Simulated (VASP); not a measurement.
Input of a VASP 6.6.1 run:

INCAR

```
SYSTEM = SrNbO3
  PREC = Accurate
  ENCUT = 520
  EDIFF = 1E-7
  ISMEAR = -1
  SIGMA = 0.05
  LREAL = .FALSE.
  LASPH = .TRUE.
  NELM = 100
  ALGO = Normal
  ISIF = 2
  LWAVE = .FALSE.
  LCHARG = .FALSE.
  GGA = PE
  NBANDS = 28
```

The input KPOINTS:

```
Automatic mesh
0
G
  7 7 7
  0 0 0
```

Contents of POSCAR:

```
SrNbO3
1.0
    4.0696897567      0.0000000000      0.0000000000
    0.0000000000      4.0696897567      0.0000000000
    0.0000000000      0.0000000000      4.0696897567
Nb Sr O
1 1 3
Direct
    0.0008520000     -0.0093530000      0.0064920000
    0.5007880000      0.5150940000      0.4951850000
    0.5095340000     -0.0150360000      0.0044980000
   -0.0057430000     -0.0021650000      0.5033190000
   -0.0163400000      0.5006790000     -0.0113230000
```

Potentials or basis: VASP PAW PBE potentials, release 64 (Nb_sv, Sr_sv, O).

Run with:

```sh
$ cat potpaw_PBE.64/Nb_sv/POTCAR potpaw_PBE.64/Sr_sv/POTCAR potpaw_PBE.64/O/POTCAR > POTCAR
$ mpirun -np 1 vasp_std > vasp.out
```

(1) Estimate the pressure.

(2) What does it give for the band gap on the k mesh?

(3) Estimate the largest force.

Answers

(1) -0.7 GPa.

(2) none (metal or under the smearing width).

(3) 0.928 eV/Å.

Caveat: an odd number of electrons without spin polarisation forces a metal; a magnetic or distorted state may lie lower.

Cost: the PBE single point behind this (5 atoms in its input) took 2.3 min on one MPI rank of Intel Xeon 6975P-C (Granite Rapids). The host was shared with other jobs.
